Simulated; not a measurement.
The calculation used DFT PBE, scalar-relativistic, plane waves, PAW. All cells share a 420 eV cutoff and Γ-centred k meshes spaced at most about 0.3 Å⁻¹ (about 0.25 or finer for metals, 2π included). No spin polarisation.

These are static total energies at zero pressure.

Question: Order these relaxed structures of Nb₂C by energy, lowest first, with the energy over the lowest of them.
1.

```xyz
3
Lattice="-1.4100 1.4100 5.1373 1.4100 -1.4100 5.1373 1.4100 1.4100 -5.1373" Properties=species:S:1:pos:R:3 pbc="T T T"
Nb    0.0000    0.0000    6.4511
Nb    0.0000    0.0000    3.8235
C     0.0000    0.0000    0.0000
```

2.

```xyz
6
Lattice="4.9483 0.0000 0.0000 0.0000 5.5178 0.0000 0.0000 0.0000 3.0870" Properties=species:S:1:pos:R:3 pbc="T T T"
Nb    1.2730    4.6637    1.5435
Nb    3.7472    3.6130    0.0000
Nb    3.6753    0.8541    1.5435
Nb    1.2012    1.9048    0.0000
C     2.4742    2.7589    1.5435
C     0.0000    0.0000    0.0000
```

3.

```xyz
3
Lattice="3.8392 0.0000 0.0000 0.0000 3.8392 0.0000 0.0000 0.0000 2.8649" Properties=species:S:1:pos:R:3 pbc="T T T"
Nb    1.9196    0.0000    0.0000
Nb    0.0000    1.9196    0.0000
C     1.9196    1.9196    1.4324
```

Answer: 2 (0 meV/atom), 1 (733 meV/atom), 3 (815 meV/atom). Forms: cell 2 anti-CaCl2 type, Pnnm; cell 1 I4/mmm; cell 3 P4/mmm. Counting C atoms around Nb (those within 1.25 times the shortest such distance or 1.15 times the sum of covalent radii): cell 2 has Nb 3; cell 1 has Nb 4; cell 3 has Nb 4. All come from invented guesses. Shaken at random and relaxed again, cell 3 falls into a cell with space group Pmmm (No. 47), 0.50 eV/atom lower, so it is a saddle point or a shallow minimum. The lowest form computed isn't among them: it has space group Pnma (No. 62), 14.1 Å³/atom, is reached from a Materials Project cell and lies 6 meV/atom below the best shown.

Cells without such a test can be saddle points. Some types were kept out of the candidates beforehand, so the set may lack a known form.
